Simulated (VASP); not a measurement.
# GaHO2 (Pmn2_1) in VASP: notebook

The runs below take GaHO2 through single point, with PBE, PBEsol+rVV10.

Everything below comes from runs of VASP 6.6.1. Logs are shortened: lines on timing, memory, paths and dates and some standing lists are left out, and cuts for length are marked.

## 1. The structure

It takes space group Pmn2_1 (No. 31, orthorhombic). Conventional cell: a = 2.965 Å, b = 4.334 Å, c = 4.900 Å, α = 90.00°, β = 90.00°, γ = 90.00°. Ga (site symmetry m) is surrounded by 6 O at 1.94 to 2.11 Å. O (site symmetry m) has 1 H at 1.53 Å as nearest neighbours. O (site symmetry m) has 1 H at 1.02 Å as nearest neighbours. H (site symmetry m) has 1 O at 1.02 Å as nearest neighbours.

The cell comes from a database or a generator and needn't be the stable form of this composition.

## 2. Single point, PBE

run.py reads:

```python
from ase.calculators.vasp import Vasp
from ase.dft.bandgap import bandgap
from ase.io import read

atoms = read('GaHO2.cif', primitive_cell=True, subtrans_included=False)
calc = Vasp(
    directory='calc',
    xc='pbe',
    pp='PBE',
    setups='recommended',
    prec='Accurate',
    encut=520,
    ediff=1e-07,
    ismear=0,
    sigma=0.05,
    lreal=False,
    lasph=True,
    nelm=100,
    algo='Normal',
    isif=2,
    lwave=False,
    lcharg=True,
    lelf=True,
    lvhar=True,
    kpts=[9, 6, 6],
    gamma=True,
    nbands=36,
)
atoms.calc = calc

print('energy (eV):', atoms.get_potential_energy())
print('free energy (eV):', atoms.get_potential_energy(force_consistent=True))
print('forces (eV/A):')
print(atoms.get_forces())
print('stress (eV/A^3, Voigt):', atoms.get_stress())
print('Fermi level (eV):', calc.get_fermi_level())
gap, top, bottom = bandgap(calc)
print('band gap (eV):', gap, 'from (spin, k, band)', top, 'to', bottom)
```

GaHO2.cif reads:

```cif
data_GaHO2
_cell_length_a 2.96465307
_cell_length_b 4.33355558
_cell_length_c 4.90006945
_cell_angle_alpha 90.00000000
_cell_angle_beta 90.00000000
_cell_angle_gamma 90.00000000
_space_group_name_H-M_alt 'Pmn2_1'
_space_group_name_Hall 'P 2ac -2'
_space_group_IT_number 31
loop_
_space_group_symop_operation_xyz
'x,y,z'
'-x+1/2,-y,z+1/2'
'-x,y,z'
'x+1/2,-y,z+1/2'
loop_
_atom_site_label
_atom_site_type_symbol
_atom_site_symmetry_multiplicity
_atom_site_Wyckoff_symbol
_atom_site_fract_x
_atom_site_fract_y
_atom_site_fract_z
_atom_site_occupancy
Ga1 Ga 2 a 0.0000000000 0.7752454800 0.0012510600 1
O1 O 2 a 0.5000000000 0.0088000100 0.8502560500 1
O2 O 2 a 0.5000000000 0.4950440100 0.1430453400 1
H1 H 2 a 0.0000000000 0.6949349600 0.5187475500 1
```

Potentials or basis: VASP PAW PBE potentials, release 64 (Ga_d, O, H).

Started as:

```console
> python run.py
```

The program printed:

```text
energy (eV): -44.53961948
free energy (eV): -44.53961948
forces (eV/A):
[[ 0.         -0.0116721  -0.02203507]
 [ 0.          0.0116721  -0.02203507]
 [ 0.          0.1201152   0.05142908]
 [ 0.         -0.1201152   0.05142908]
 [ 0.          0.14131617  0.16498756]
 [ 0.         -0.14131617  0.16498756]
 [ 0.          0.24786964 -0.19438157]
 [ 0.         -0.24786964 -0.19438157]]
stress (eV/A^3, Voigt): [-0.05390499 -0.05217148 -0.05482575 -0.         -0.         -0.        ]
Fermi level (eV): 3.84159791
band gap (eV): 3.4055999999999997 from (spin, k, band) (0, np.int64(0), np.int64(25)) to (0, np.int64(0), np.int64(26))
```

OUTCAR:

```text
ENCUT = 520.000000
   EDIFF = 1.00e-07
   GGA = PE
   PREC = Accurate
   ISIF = 2
   ISMEAR = 0
   NELM = 100
   LASPH = .TRUE.
   LREAL = .FALSE.

 ion  position               nearest neighbor table
   1  0.000  0.775  0.001-   3 1.94   3 1.94   4 1.95   5 2.04   5 2.04   6 2.11
   2  0.500  0.225  0.501-   4 1.94   4 1.94   3 1.95   6 2.04   6 2.04   5 2.11
   3  0.500  0.009  0.850-   1 1.94   1 1.94   2 1.95
   4  0.000  0.991  0.350-   2 1.94   2 1.94   1 1.95
   5  0.500  0.495  0.143-   8 1.02   1 2.04   1 2.04   2 2.11
   6  0.000  0.505  0.643-   7 1.02   2 2.04   2 2.04   1 2.11
   7  0.000  0.695  0.519-   6 1.02
   8  0.500  0.305  0.019-   5 1.02

  LATTYP: Found a simple orthorhombic cell.
 ALAT       =     2.9646530700
 B/A-ratio  =     1.4617412148
 C/A-ratio  =     1.6528306464

  Lattice vectors:

 A1 = (   2.9646530700,   0.0000000000,   0.0000000000)
 A2 = (   0.0000000000,   4.3335555800,   0.0000000000)
 A3 = (   0.0000000000,   0.0000000000,   4.9000694500)

Analysis of symmetry for initial positions (statically):
=====================================================================
 Subroutine PRICEL returns:
 Original cell was already a primitive cell.

 Routine SETGRP: Setting up the symmetry group for a
 simple orthorhombic supercell.

 Subroutine GETGRP returns: Found  4 space group operations
 (whereof  2 operations were pure point group operations)
 out of a pool of  8 trial point group operations.

The static configuration has the point symmetry C_1h.
 The point group associated with its full space group is C_2v.

[... 151 lines left out ...]
   LHFCALC =     F    Hartree Fock is set to
   AEXX    =    0.0000 exact exchange contribution
   IVDW    =     0    specifies the selected vdW correction
   LEPSILON=     F    determine dielectric tensor
   LRPA    =     F    only Hartree local field effects (RPA)
 non-spin polarized calculation
 Gauss-broadening in eV      SIGMA  =   0.05
  energy-cutoff  :      520.00
  volume of cell :       62.95
 maximum number of plane-waves:      1712
 NGX is ok and might be reduce to    24
   NGX = 11   NGY = 17   NGZ = 19

 number of electron      51.9999993 magnetization

 Free energy of the ion-electron system (eV)
  ---------------------------------------------------
  ext. energy  EPLUGINS =         0.00000000
  ---------------------------------------------------
  free energy    TOTEN  =       -44.53961948 eV

  energy without entropy =      -44.53961948  energy(sigma->0) =      -44.53961948

 E-fermi :   3.8416     XC(G=0): -11.7650

 val. band max:        3.5697542965   @ k =   0.0000   0.0000   0.0000
 cond. band min:       6.9753516227   @ k =   0.0000   0.0000   0.0000
 fundamental gap:      3.4055973262
 Fermi energy:         3.8415979099

 k-point     1 :       0.0000    0.0000    0.0000
  band No.  band energies     occupation
      1     -15.9558      2.00000
      2     -14.5484      2.00000
      3     -13.1673      2.00000
      4     -13.0885      2.00000
      5      -9.0397      2.00000
      6      -8.8389      2.00000
[... 925 lines left out ...]
     35      17.0318      0.00000
     36      17.4745      0.00000

 [... further k-points ...]
[... 5 lines left out ...]
  --------------------------------------------------------------------------------------
  -------------------------------------------------------------------------------------
  Total        3.3935111      3.2843803      3.4514762      0.0000000      0.0000000      0.0000000
  in kB       86.3653173     83.5879246     87.8405354      0.0000000      0.0000000      0.0000000
  external PRESSURE =      85.9312591 kB  Pullay stress =       0.0000000 kB

 VOLUME and BASIS-vectors are now :
 -----------------------------------------------------------------------------
  energy-cutoff  :      520.00
  volume of cell :       62.95
      direct lattice vectors                 reciprocal lattice vectors
     2.964653070  0.000000000  0.000000000     0.337307596  0.000000000  0.000000000
     0.000000000  4.333555580  0.000000000     0.000000000  0.230757396  0.000000000
     0.000000000  0.000000000  4.900069450     0.000000000  0.000000000  0.204078740

 POSITION                                       TOTAL-FORCE (eV/Angst)
 -----------------------------------------------------------------------------------
      0.00000      3.35957      0.00613         0.000000     -0.011672     -0.022035
      1.48233      0.97399      2.45617         0.000000      0.011672     -0.022035
      1.48233      0.03814      4.16631         0.000000      0.120115      0.051429
      0.00000      4.29542      1.71628         0.000000     -0.120115      0.051429
      1.48233      2.14530      0.70093         0.000000      0.141316      0.164988
      0.00000      2.18825      3.15097         0.000000     -0.141316      0.164988
      0.00000      3.01154      2.54190         0.000000      0.247870     -0.194382
      1.48233      1.32202      0.09186         0.000000     -0.247870     -0.194382
 -----------------------------------------------------------------------------------
    total drift:                                0.000000      0.000000      0.000604

  FREE ENERGIE OF THE ION-ELECTRON SYSTEM (eV)
  ---------------------------------------------------
  free  energy   TOTEN  =       -44.5396194784 eV

  energy  without entropy=      -44.5396194784  energy(sigma->0) =      -44.53961948
```

INCAR:

```text
ENCUT = 520.000000
SIGMA = 0.050000
EDIFF = 1.00e-07
ALGO = Normal
GGA = PE
PREC = Accurate
ISIF = 2
ISMEAR = 0
NBANDS = 36
NELM = 100
LASPH = .TRUE.
LCHARG = .TRUE.
LELF = .TRUE.
LVHAR = .TRUE.
LWAVE = .FALSE.
LREAL = .FALSE.
```

Wall time 90 s (1 thread of Intel Xeon 6975P-C (Granite Rapids), shared host); peak memory 0.27 GiB.

Results:

| Quantity | Value |
| --- | --- |
| Free energy | -44.5396 eV |
| Pressure | 8.6 GPa |
| Largest force | 0.315 eV/Å |
| Band gap on the k mesh | 3.41 eV, direct |

Forces on the atoms (eV/Å):
```
Ga   0.000 -0.012 -0.022
Ga   0.000  0.012 -0.022
O    0.000  0.120  0.051
O    0.000 -0.120  0.051
O    0.000  0.141  0.165
O    0.000 -0.141  0.165
H    0.000  0.248 -0.194
H    0.000 -0.248 -0.194
```

Levels at points of the mesh, in eV from the valence-band top:
```csv
k point,band 22,band 23,band 24,band 25,band 26,band 27,band 28,band 29,band 30,band 31
"(0.00, 0.00, 0.00)",-0.93,-0.28,-0.26,-0.24,0.00,3.41,7.85,8.14,9.45,10.98
"(0.00, 0.50, 0.00)",-1.01,-0.86,-0.62,-0.25,-0.02,5.85,5.87,8.10,8.24,11.92
"(0.00, 0.00, 0.50)",-1.93,-0.72,-0.72,-0.18,-0.18,6.29,6.29,10.21,10.21,11.54
"(0.00, 0.50, 0.50)",-1.55,-0.62,-0.62,-0.61,-0.61,6.78,6.78,8.48,8.48,12.28
```

## 3. Single point, PBEsol+rVV10, collinear spin, antiferromagnetic start (atoms moved at random, drawn with an rms of 0.1 Å)

INCAR reads:

```
SYSTEM = GaHO2
ALGO     = VeryFast       ! electronic algorithm
BPARAM   = 20.0         
CPARAM   = 0.0093       
EDIFF    = 1E-6           ! SCF threshold, eV
ENCUT    = 520            ! plane-wave cutoff, eV
GGA      = PS             ! functional
ISIF     = 2              ! what is computed and relaxed
ISMEAR   = -5             ! smearing method
ISPIN    = 2              ! spin polarisation
IVDW_NL  = 2            
LASPH    = .TRUE.         ! aspherical terms in the spheres
LCHARG   = .FALSE.        ! write CHGCAR
LORBIT   = 11             ! projections on sites
LREAL    = .FALSE.        ! projectors in reciprocal space
LUSE_VDW = .TRUE.       
LWAVE    = .FALSE.        ! write WAVECAR
MAGMOM   = 0.5 -0.5 0 0 0 0 0 0 ! initial moments
NBANDS   = 40             ! bands
NELM     = 80             ! most SCF steps
PREC     = Normal         ! precision mode
SIGMA    = 0.1            ! smearing width, eV
```

KPOINTS reads:

```
k-points
0
G
  9 6 6
  0 0 0
```

POSCAR reads:

```
GaHO2
1.0
    2.9646530700      0.0000000000      0.0000000000
    0.0000000000      4.3335555800      0.0000000000
    0.0000000000      0.0000000000      4.9000694500
Ga O H
2 4 2
Cartesian
   -0.0660702583      3.3241231445      0.0653228258
    1.5088838972      1.0294707965      2.4658913497
    1.4573997320      0.0540264374      4.1865654373
    0.0741133621      4.3328535440      1.7395099545
    1.4630029263      2.1112259410      0.6463044602
   -0.0097981784      2.2181650921      3.1737847829
   -0.0174084428      3.0283579762      2.4706591173
    1.4955696403      1.3341197537      0.0586538313
```

Potentials or basis: VASP PAW PBE potentials, release 64 (Ga_d, O, H).

Started as:

```console
> cat potpaw_PBE.64/Ga_d/POTCAR potpaw_PBE.64/O/POTCAR potpaw_PBE.64/H/POTCAR > POTCAR
> mpirun -np 1 vasp_std > vasp.out
```

OUTCAR:

```text
SYSTEM = GaHO2
   BPARAM = 20.0
   EDIFF = 1E-6
   ENCUT = 520
   GGA = PS
   ISIF = 2
   ISMEAR = -5
   ISPIN = 2
   IVDW_NL = 2
   LASPH = .TRUE.
   LORBIT = 11
   LREAL = .FALSE.
   NELM = 80
   PREC = Normal

 ion  position               nearest neighbor table
   1  0.978  0.767  0.013-   3 1.95   4 1.96   5 1.97   3 2.01   5 2.04   6 2.11
   2  0.509  0.238  0.503-   4 1.91   3 1.98   4 1.98   6 2.00   6 2.05   5 2.12
   3  0.492  0.012  0.854-   1 1.95   2 1.98   1 2.01
   4  0.025  1.000  0.355-   2 1.91   1 1.96   2 1.98
   5  0.493  0.487  0.132-   8 0.97   1 1.97   1 2.04   2 2.12
   6  0.997  0.512  0.648-   7 1.07   2 2.00   2 2.05   1 2.11
   7  0.994  0.699  0.504-   6 1.07
   8  0.504  0.308  0.012-   5 0.97

  LATTYP: Found a simple orthorhombic cell.
 ALAT       =     2.9646530700
 B/A-ratio  =     1.4617412148
 C/A-ratio  =     1.6528306464

  Lattice vectors:

 A1 = (   2.9646530700,   0.0000000000,   0.0000000000)
 A2 = (   0.0000000000,   4.3335555800,   0.0000000000)
 A3 = (   0.0000000000,   0.0000000000,   4.9000694500)
[... 2202 lines left out ...]
  external PRESSURE =      13.3850667 kB  Pullay stress =       0.0000000 kB

 VOLUME and BASIS-vectors are now :
 -----------------------------------------------------------------------------
  energy-cutoff  :      520.00
  volume of cell :       62.95
      direct lattice vectors                 reciprocal lattice vectors
     2.964653070  0.000000000  0.000000000     0.337307596  0.000000000  0.000000000
     0.000000000  4.333555580  0.000000000     0.000000000  0.230757396  0.000000000
     0.000000000  0.000000000  4.900069450     0.000000000  0.000000000  0.204078740

 POSITION                                       TOTAL-FORCE (eV/Angst)
 -----------------------------------------------------------------------------------
      2.89858      3.32412      0.06532         0.517637      1.146932     -1.078876
      1.50888      1.02947      2.46589         0.162461     -0.609904      0.539297
      1.45740      0.05403      4.18657         0.032742     -0.363694      0.042532
      0.07411      4.33285      1.73951        -0.743750     -0.634971     -0.212462
      1.46300      2.11123      0.64630        -0.018870      2.449452      2.283832
      2.95485      2.21817      3.17378        -0.053788      0.159197     -1.012835
      2.94724      3.02836      2.47066         0.209236      0.177317      0.929762
      1.49557      1.33412      0.05865        -0.105668     -2.324330     -1.491250
 -----------------------------------------------------------------------------------
    total drift:                               -0.003553     -0.000091      0.000936

  FREE ENERGIE OF THE ION-ELECTRON SYSTEM (eV)
  ---------------------------------------------------
  free  energy   TOTEN  =       -46.2405201420 eV

  energy  without entropy=      -46.2405201420  energy(sigma->0) =      -46.24052014

 total charge

# of ion       s       p       d       tot
------------------------------------------
    1        0.667   0.730  10.246  11.642
    2        0.668   0.731  10.247  11.647
    3        1.549   3.493   0.000   5.041
    4        1.549   3.505   0.000   5.054
    5        1.557   3.604   0.000   5.162
    6        1.556   3.532   0.000   5.088
    7        0.506   0.103   0.000   0.609
    8        0.593   0.163   0.000   0.755
--------------------------------------------------
tot          8.645  15.860  20.493  44.998

 magnetization (x)

# of ion       s       p       d       tot
------------------------------------------
    1       -0.000  -0.000  -0.000  -0.000
    2        0.000   0.000   0.000   0.000
    3        0.000   0.000   0.000   0.000
    4       -0.000  -0.000   0.000  -0.000
    5        0.000   0.000   0.000   0.000
    6       -0.000  -0.000   0.000  -0.000
    7        0.000  -0.000   0.000   0.000
    8        0.000   0.000   0.000   0.000
--------------------------------------------------
tot          0.000  -0.000   0.000   0.000
```

OSZICAR:

```text
N       E                     dE             d eps       ncg     rms          rms(c)
RMM:   1     0.651789412100E+02    0.65179E+02   -0.24146E+04 13120   0.192E+03
RMM:   2     0.102194151502E+03    0.37015E+02   -0.35670E+03 13120   0.323E+02
RMM:   3     0.262179837441E+02   -0.75976E+02   -0.64767E+02 13120   0.162E+02
[... 13 lines left out ...]
RMM:  17    -0.462405094868E+02    0.13002E-02   -0.60989E-03 43549   0.493E-01    0.124E-01
RMM:  18    -0.462405559227E+02   -0.46436E-04   -0.26582E-03 41246   0.245E-01    0.819E-02
RMM:  19    -0.462405300678E+02    0.25855E-04   -0.22001E-04 41260   0.901E-02    0.321E-02
RMM:  20    -0.462405183738E+02    0.11694E-04   -0.76952E-05 42835   0.519E-02    0.884E-03
RMM:  21    -0.462405200111E+02   -0.16373E-05   -0.10031E-05 37457   0.211E-02    0.585E-03
RMM:  22    -0.462405201420E+02   -0.13090E-06   -0.23287E-06 29100   0.977E-03
   1 F= -.46240520E+02 E0= -.46240520E+02  d E =0.000000E+00  mag=    -0.0000
```

It took 6.8 min on 1 thread of Intel Xeon 6975P-C (Granite Rapids), shared host; peak memory 0.64 GiB.

What came out:

```
Free energy                                           : -46.2405 eV
Pressure                                              : 1.3 GPa
Largest force                                         : 3.349 eV/Å
Band gap on the k mesh                                : 3.03 eV, direct
Net moment                                            : 0.00 μB per cell
Valence electrons inside the program's atomic spheres : Ga 11.64, 11.65; O 5.04, 5.05, 5.16, 5.09; H 0.61, 0.76
```

Forces in eV/Å, atoms in the order of the input:
```
Ga   0.518  1.147 -1.079
Ga   0.162 -0.610  0.539
O    0.033 -0.364  0.043
O   -0.744 -0.635 -0.212
O   -0.019  2.449  2.284
O   -0.054  0.159 -1.013
H    0.209  0.177  0.930
H   -0.106 -2.324 -1.491
```

Levels at points of the mesh, in eV from the valence-band top:
Spin up:
```csv
k point,band 24,band 25,band 26,band 27,band 28,band 29
"(0.00, 0.00, 0.00)",-0.36,-0.16,0.00,3.03,7.37,7.68
"(0.00, 0.50, 0.00)",-0.95,-0.24,-0.05,5.31,5.61,7.51
"(0.00, 0.00, 0.50)",-0.64,-0.50,-0.13,5.81,5.97,9.65
"(0.00, 0.50, 0.50)",-0.86,-0.60,-0.53,6.31,6.50,7.74
```
Spin down:
```csv
k point,band 22,band 23,band 24,band 25,band 26,band 27,band 28,band 29,band 30,band 31
"(0.00, 0.00, 0.00)",-1.30,-0.57,-0.36,-0.16,0.00,3.03,7.37,7.68,9.02,10.69
"(0.00, 0.50, 0.00)",-1.34,-1.00,-0.95,-0.24,-0.05,5.31,5.61,7.51,7.74,11.49
"(0.00, 0.00, 0.50)",-2.14,-1.10,-0.64,-0.50,-0.13,5.81,5.97,9.65,9.89,10.91
"(0.00, 0.50, 0.50)",-1.81,-0.90,-0.86,-0.60,-0.53,6.31,6.50,7.74,8.17,11.56
```

Caveat: the PAW data sets were made with another functional, which shifts forces and pressure a little.

## 4. For comparison

An earlier run on the cell as given: functional PBE; potentials or basis VASP PAW PBE potentials, release 64 (Ga_d, O, H); cutoff 520 eV; k mesh 9 × 6 × 6; occupations fermi-dirac, width 0.05 eV; no spin polarisation.

* Pressure: 8.6 GPa
* Largest force: 0.315 eV/Å
* Band gap on the k mesh: 3.41 eV, direct

## 5. The runs side by side

```tsv
level	spin	cell	smearing	other keys	gap on the mesh (eV)	pressure (GPa)	largest force (eV/Å)
PBE	off	as given	gaussian 0.05 eV	-	3.41	8.6	0.31
PBEsol+rVV10	collinear, antiferromagnetic start	atoms moved at random, drawn with an rms of 0.1 Å	tetrahedron	ISMEAR = -5; SIGMA = 0.1; ALGO = VeryFast; PREC = Normal	3.03	1.3	3.35
PBE	off	as given	fermi-dirac 0.05 eV	-	3.41	8.6	0.31
```

Alike in all rows: task single point; potentials or basis VASP PAW PBE potentials, release 64 (Ga_d, O, H); k mesh 9 × 6 × 6; cutoff (eV) 520.

Caveats: the PAW data sets were made with another functional, which shifts forces and pressure a little (some runs).

Absolute energies hang on the potentials; compare differences alone.
